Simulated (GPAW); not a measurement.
Runs of GPAW 26.7.0 on Ti. It takes space group P6_3/mmc (No. 194, hexagonal). Conventional cell: a = 2.950 Å, b = 2.950 Å, c = 4.680 Å, α = 90.00°, β = 90.00°, γ = 120.00°. Ti (site symmetry -6m2) has 12 Ti at 2.89 to 2.95 Å as nearest neighbours. 

```csv
task,level,potentials or basis,cell,band path,band points,eigensolver,optimizer,fmax,gap on the mesh (eV),pressure (GPa)
band structure,r4SCAN,"GPAW PAW data sets (gpaw-data 1.2.1), pw",as given,"GMKGALHA,LM,KH",80,-,-,-,-,-2.7
band structure,OLYP,"PAW data sets generated in the run's folder for this functional, pw",as given,"GMKGALHA,LM,KH",100,davidson,-,-,-,(a)
relaxation of cell and atoms,LDA,"the program's PAW data sets (release 1.2.1) made for this functional, pw",relaxed,-,-,-,BFGS,0.05 eV/Å,none,0.0
relaxation of cell and atoms,revPBE+D3(BJ),"the program's PAW data sets (release 1.2.1) made for this functional, pw",relaxed to 5 GPa,-,-,-,BFGS,0.01 eV/Å,none,5.0
band structure,TASK,"GPAW PAW data sets (gpaw-data 1.2.1), pw",as given,"GMKGALHA,LM,KH",60,-,-,-,-,3.8
```

Alike in all rows: no spin polarisation; k mesh 7 × 7 × 4; cutoff (eV) 600; smearing fermi-dirac 0.05 eV.

Q: Fill in the values left out.

A: (a) -1.5.

Caveats: the PAW data sets were made with another functional, which shifts forces and pressure a little (some runs); the real-space grid changes only in steps as the cell moves (some runs); pairwise dispersion overbinds metals, which lowers pressure and volume (some runs).

A gap of «none» marks a metal or a gap under the smearing width.

Runs at the PBE level aren't shown here.

Wall times with 2 atoms in the input: OLYP band structure, 35 s; LDA cell relaxation, 44 s; revPBE+D3(BJ) cell relaxation, 54 s; TASK band structure, 74 s; r4SCAN band structure, 93 s. They ran on one thread of Intel Xeon Platinum 8488C (Sapphire Rapids). Each time covers all that its run computed. The hosts were shared with other jobs, which can slow a run.
